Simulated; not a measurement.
YbSb2 under changes of volume

One of the cells (28.075 Å³/atom); the others are scaled copies at fixed shape and fractional positions:

```
Yb Sb
1.0
     2.29825   -8.43838    0.00000
     2.29825    8.43838    0.00000
     0.00000    0.00000    4.34302
Yb Sb
2 4
Cartesian
  2.2982 6.7132 3.2573
  2.2982 -6.7132 1.0858
  2.2982 -4.1060 3.2573
  2.2982 4.1060 1.0858
  2.2982 1.0416 3.2573
  2.2982 -1.0416 1.0858
```

The cell is a database's computed one.

| Property | Result |
| --- | --- |
| Program | unnamed code |
| Functional | PBEsol |
| Potentials or basis | built-in PAW |
| Cutoff | 420 eV (not typed: the program's choice for these potentials) |
| k mesh | 6 × 6 × 6 |
| Occupations | fermi-dirac, width 0.05 eV |
| Spin | collinear spin, ferromagnetic start |
| Starting moments | [1.0, 1.0, 0.0, 0.0, 0.0, 0.0] μB |

| volume (Å³/atom) | energy over the lowest point (meV/atom) | pressure (GPa) | largest force (eV/Å) |
| --- | --- | --- | --- |
| 26.391 | 0.00 | -1.1 | 0.360 |
| 26.952 | 5.89 | -2.2 | 0.288 |
| 27.514 | 15.32 | -3.1 | 0.221 |
| 28.075 | 27.89 | -4.0 | 0.167 |
| 28.637 | 43.26 | -4.7 | 0.166 |
| 29.198 | ? | ? | ? |
| 29.760 | 81.22 | -6.0 | 0.194 |

Task: What does the run at 29.198 Å³/atom give?

Result: Energy over the lowest point 61.13 meV/atom; pressure -5.4 GPa; largest force 0.181 eV/Å.

Worked out: A Birch-Murnaghan fit of order 3 (a polynomial in V^(-2/3)) to the other rows has its minimum at 25.85 Å³/atom, just outside them, with B0 = V·E''(V) = 58 GPa and B' = 4.3 at fixed shape and positions, which overstates the stiffness. It gives 61.11 meV/atom at 29.198 Å³/atom, against the run's 61.13, and -dE/dV = -5.4 GPa, against -5.4.

Energies are extrapolated to zero smearing.

Caveats: without U or exact exchange the f levels are misplaced, which can shift volumes; the PAW data sets come from PBE, with cores solved anew for the run's functional, which leaves a small shift of forces and pressure; the starting moments weren't kept.

Cost: 7 timed runs behind this (PBEsol single point; inputs of 6 atoms) took 66 to 85 s of wall time each (median 77 s), on one thread of Intel Xeon at 2.3 GHz. Launch command: `dft run input.yaml --threads 1 --pin off --max-ram 3584MiB --backend cpu --events-out ev --progress --plain --runs-dir out`. The hosts were shared, and the program was a development build.
